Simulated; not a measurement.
All numbers below come from DFT PBE, scalar-relativistic, plane waves, PAW, and for the lanthanide a 4f-in-core norm-conserving potential. All cells share a 690 eV cutoff and Γ-centred k meshes spaced at most about 0.3 Å⁻¹ (about 0.25 or finer for metals, 2π included). No spin polarisation.

Temperature and zero-point effects are left out.

Question: Order these relaxed structures of Sm₂C₃ by energy, lowest first, with the energy over the lowest of them.
1.

Space group I-43d (No. 220). a = 8.453 Å, b = 8.453 Å, c = 8.453 Å, α = 90.00°, β = 90.00°, γ = 90.00°
```json
{"atom": "Sm", "site": "16c", "symmetry": ".3.", "x": "0.9489", "y": "0.4489", "z": "0.0511"}
{"atom": "C", "site": "24d", "symmetry": "2..", "x": "0.2500", "y": "0.4538", "z": "0.0000"}
```

2.

Space group P4/mmm (No. 123). a = 3.414 Å, b = 3.414 Å, c = 8.190 Å, α = 90.00°, β = 90.00°, γ = 90.00°
```tsv
atom	site	symmetry	x	y	z
Sm	2g	4mm	0.0000	0.0000	0.7660
C	2h	4mm	0.5000	0.5000	0.6624
C	1d	4/mmm	0.5000	0.5000	0.5000
```

Answer: 1 (0 meV/atom), 2 (303 meV/atom). Counting C atoms around Sm (those within 1.25 times the shortest such distance or 1.15 times the sum of covalent radii, 1.27 where that leaves under three): cell 1 has Sm 9; cell 2 has Sm 4. Cell 1 holds C–C pairs (shortest 1.33 Å); cell 2 holds C–C units of three or more atoms (shortest 1.33 Å). Origin: cell 1, reached from a Materials Project cell; cell 2, invented.

Cells relaxed within their symmetry can be saddle points. Some candidate types were left out of the draw beforehand, so a known form may be missing.

The lanthanide is trivalent by construction, without f bands, f moments or other valences.
